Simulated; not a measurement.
# AlGaN2: symmetry broken, then relaxed

Theory: DFT r2SCAN, scalar-relativistic, plane waves, PAW. Cutoff 500 eV, Γ-centred 8×8×6 k-points, Gaussian smearing of 0.05 eV. No spin polarisation. Energies are free energies at this smearing, counted from the undisturbed cell; pressure is positive in compression.

Reference structure (relaxed at this level; it needn't be the usual structure):

```xyz
4
Lattice="3.1385 0.0000 0.0000 0.0000 3.1385 0.0000 0.0000 0.0000 4.4224" Properties=species:S:1:pos:R:3 pbc="T T T"
Al    1.5693    1.5693    2.2112
Ga    0.0000    0.0000    0.0000
N     1.5693    0.0000    3.2685
N     0.0000    1.5693    1.1539
```

The atoms are displaced (Å, in the unstrained cell):

| atom | ux | uy | uz |
| --- | --- | --- | --- |
| Al1 | 0.042 | -0.020 | -0.059 |
| Ga2 | 0.042 | -0.020 | -0.059 |
| N3 | 0.042 | -0.020 | -0.059 |
| N4 | -0.126 | 0.061 | 0.176 |

The atoms are then relaxed in that fixed cell.

Task: Does the relaxation return to the undisturbed structure?

Result: Yes (up to a choice of domain or origin): same space group and volume, and an energy 0.0 meV/atom from it. The disturbance itself cost 264.5 meV/atom. The final space group reads P-4m2 (tolerance 0.05 Å) and the volume changes by 0.00 %.

Final structure:

```xyz
4
Lattice="3.1385 0.0000 0.0000 0.0000 3.1385 0.0000 0.0000 0.0000 4.4224" Properties=species:S:1:pos:R:3 pbc="T T T"
Al    1.5693    1.5693    2.2112
Ga    3.1385    3.1385    4.4223
N     1.5693    3.1385    3.2685
N     3.1385    1.5693    1.1538
```

The relaxation, step by step (energy from the first step):

| step | ΔE (meV/atom) | largest force component (eV/Å) | pressure (GPa) |
| --- | --- | --- | --- |
| 1 | 0.0 | 6.253 | n/a |
| 2 | -172.4 | 3.201 | n/a |
| 3 | -264.5 | 0.066 | n/a |
| 4 | -264.5 | 0.029 | n/a |
| 5 | -264.5 | 0.000 | n/a |

Frames along the relaxation (Å, eV/Å):

```xyz
4
Lattice="3.139 0.000 0.000 0.000 3.139 0.000 0.000 0.000 4.422" Properties=species:S:1:pos:R:3:forces:R:3 pbc="T T T" step=1
Al    1.611    1.549    2.152   -5.345   -0.077    3.195
Ga    0.042   -0.020   -0.059   -0.464    0.178    1.062
N     1.611   -0.020    3.210   -0.445    0.215    1.415
N    -0.126    1.630    1.330    6.253   -0.316   -5.671
4
Lattice="3.139 0.000 0.000 0.000 3.139 0.000 0.000 0.000 4.422" Properties=species:S:1:pos:R:3:forces:R:3 pbc="T T T" step=2
Al    1.622    1.565    2.161   -3.005    0.050    2.113
Ga    0.008   -0.020   -0.033   -0.154    0.281    0.695
N     1.576    0.000    3.255   -0.042   -0.025    0.282
N    -0.068    1.593    1.251    3.202   -0.306   -3.090
4
Lattice="3.139 0.000 0.000 0.000 3.139 0.000 0.000 0.000 4.422" Properties=species:S:1:pos:R:3:forces:R:3 pbc="T T T" step=3
Al    1.570    1.569    2.212   -0.031   -0.010   -0.010
Ga    0.000    0.000    0.000   -0.007   -0.004   -0.012
N     1.569    0.000    3.266    0.006    0.012    0.065
N    -0.001    1.569    1.156    0.033    0.000   -0.045
4
Lattice="3.139 0.000 0.000 0.000 3.139 0.000 0.000 0.000 4.422" Properties=species:S:1:pos:R:3:forces:R:3 pbc="T T T" step=4
Al    1.569    1.569    2.211   -0.001    0.000    0.000
Ga    0.000    0.000    0.000    0.000    0.000    0.000
N     1.569    0.000    3.267    0.001    0.000    0.029
N     0.000    1.569    1.155    0.000    0.000   -0.028
4
Lattice="3.139 0.000 0.000 0.000 3.139 0.000 0.000 0.000 4.422" Properties=species:S:1:pos:R:3:forces:R:3 pbc="T T T" step=5
Al    1.569    1.569    2.211    0.000    0.000    0.000
Ga    0.000    0.000    0.000    0.000    0.000    0.000
N     1.569    0.000    3.269    0.000    0.000    0.000
N     0.000    1.569    1.154    0.000    0.000    0.000
```

Wall time of the runs with 4 atoms in the input, where recorded: r2SCAN single point (2 runs), 7.3 to 15 s each on 1 to 2 threads; r2SCAN relaxation, 81 s on 2 threads. They ran on Intel Xeon Platinum 8259CL (Skylake/Cascade Lake) or Intel Xeon Platinum 8559C (Emerald Rapids). Launch command of the longest: `dft run input.yaml --threads 2 --pin off --max-ram 5120MiB --backend cpu --events-out ev --progress --plain --runs-dir out`. Each time covers all that its run computed. The hosts were shared, and the program was a development build.
